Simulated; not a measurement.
Runs of the program on CrAgS2. The structure is trigonal, space group R3m (No. 160). Conventional cell: a = 3.497 Å, b = 3.497 Å, c = 20.481 Å, α = 90.00°, β = 90.00°, γ = 120.00°. Ag (site symmetry 3m) is surrounded by 4 S at 2.36 to 2.71 Å. Around Cr (site symmetry 3m) lie 6 S at 2.39 to 2.45 Å. S (site symmetry 3m) is surrounded by 3 Cr at 2.45 Å and 3 Ag at 2.71 Å. Around S (site symmetry 3m) lie 1 Ag at 2.36 Å and 3 Cr at 2.39 Å.

```csv
level,cutoff (eV),gap on the mesh (eV),pressure (GPa),moment (μB),largest force (eV/Å)
PBEsol,265,(d),-3.7,3.00,(a)
LDA,266,0.44,-7.1,3.00,(b)
PBE,265,0.76,(c),3.00,0.55
r2SCAN,265,1.24,0.8,3.00,0.41
```

Alike in all rows: task band structure; potentials or basis all-electron LAPW, scalar-relativistic; spin collinear, ferromagnetic start; cell as given; k mesh 9 × 9 × 9; smearing fermi-dirac 0.05 eV; basis error allowed 0.002 eV/atom.

**Question.** Estimate the missing entries.

**Answer.** (a) 0.58; (b) 0.64; (c) 1.1; (d) 0.64.

Caveats: a cell with one magnetic atom can't hold antiferromagnetic order, which such compounds often take.

A k mesh can miss the band edges, and the runs leave out spin-orbit coupling on Ag.

Wall times with 4 atoms in the input: PBEsol band structure, 3.5 min; LDA band structure, 3.7 min; PBE band structure, 4.4 min; r2SCAN band structure, 4.8 min. They ran on 4 threads of AMD EPYC 7571. Each time covers all that its run computed. The hosts were shared, and the program was a development build.
